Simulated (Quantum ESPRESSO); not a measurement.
The system is TaF3.

```
CELL_PARAMETERS angstrom
3.90120 0.00000 0.00000
0.00000 3.90120 0.00000
0.00000 0.00000 3.90120
ATOMIC_POSITIONS crystal
Ta 0.00000 0.00000 0.00000
F 0.00000 0.00000 0.50000
F 0.00000 0.50000 0.00000
F 0.50000 0.00000 0.00000
```

Program: Quantum ESPRESSO 7.5. Alike in all runs: task band structure; cell as given; k mesh 7 × 7 × 7; smearing fermi-dirac 0.05 eV. Hardware: 1 thread of Arm Neoverse V2 (shared host).

Problem. Order these runs on this cell by their wall time, lowest first.
A. level LDA; potentials or basis GBRV 1.5 LDA; spin off; cutoff (eV) 762; form of the LDA correlation PZ81
B. level PBEsol; potentials or basis PseudoDojo 0.4 FR PBE standard; spin SOC, no magnetisation; cutoff (eV) 1143
C. level PBE; potentials or basis PseudoDojo 0.4 FR PBE standard; spin SOC, no magnetisation; cutoff (eV) 1143
D. level PBE; potentials or basis PseudoDojo 0.4.1 SR PBE standard; spin off; cutoff (eV) 1143

Solution. A (39 s), D (140 s), B (360 s), C (720 s).

Not every run made on this cell is shown here.
